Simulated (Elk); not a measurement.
LaTe: Fourier components of the all-electron density

```
CELL_PARAMETERS angstrom
3.93609 0.00000 0.00000
0.00000 3.93609 0.00000
0.00000 0.00000 3.93609
ATOMIC_POSITIONS crystal
La 0.00000 0.00000 0.00000
Te 0.50000 0.50000 0.50000
```

Atoms are numbered in the order listed.

Structure from Materials Project entry mp-1009008 (possibly hypothetical), not relaxed further.

No spin–orbit coupling, which matters for the heavy atoms here.

Method: DFT, PBE, all-electron APW+lo, Dirac cores, scalar-relativistic bands (Elk 11.2.3 with local patches).

Numerical set-up: a Γ-centred 8×8×8 k mesh, Fermi–Dirac smearing of 0.0544 eV, R·Kmax = 8 on the mean sphere radius, lmax = 10, no spin polarisation; local orbitals for empty d or f shells were added to the species files; no run of a second program bears this one out, and levels, gaps and moments can depend on Elk's basis and start.

|F| is in electrons for the cell listed above (2 atoms), for atoms at rest (no thermal factor, no anomalous dispersion); h k l refer to that cell's reciprocal vectors, one member of each set of equal d and |F|.

```csv
h k l,count,d (Å),sin θ/λ (1/Å),F modulus (e)
0 1 0,6,3.9361,0.127,3.71
0 1 -1,12,2.7832,0.180,89.48
1 -1 -1,8,2.2725,0.220,3.55
2 0 0,6,1.9680,0.254,80.29
1 0 2,24,1.7603,0.284,3.30
2 -1 -1,24,1.6069,0.311,?
2 -2 0,12,1.3916,0.359,69.47
2 1 -2,24,1.3120,0.381,2.93
3 0 0,6,1.3120,0.381,3.03
3 0 1,24,1.2447,0.402,?
3 1 -1,24,1.1868,0.421,2.99
2 2 2,8,1.1363,0.440,62.51
0 2 3,24,1.0917,0.458,3.01
2 -3 -1,48,1.0520,0.475,?
0 0 4,6,0.9840,0.508,57.47
0 4 -1,24,0.9546,0.524,3.07
3 2 2,24,0.9546,0.524,3.04
3 3 0,12,0.9277,0.539,55.33
1 1 -4,24,0.9277,0.539,55.34
3 1 -3,24,0.9030,0.554,3.04
```

**Question.** Fill in the row 2 -1 -1.

**Answer.** |F| = 74.12 e.

**Question.** Fill in the row 3 0 1.

**Answer.** |F| = 65.72 e.

**Question.** Fill in the row 2 -3 -1.

**Answer.** |F| = 59.81 e.

**Question.** What is F(000)?

**Answer.** The number of electrons in the cell, 109.

The Elk run behind this (2 atoms in its input) took 71 s on one thread of Arm Neoverse V1. Launch command: `OMP_NUM_THREADS=1 elk`. The host was shared with other jobs, which can slow a run.
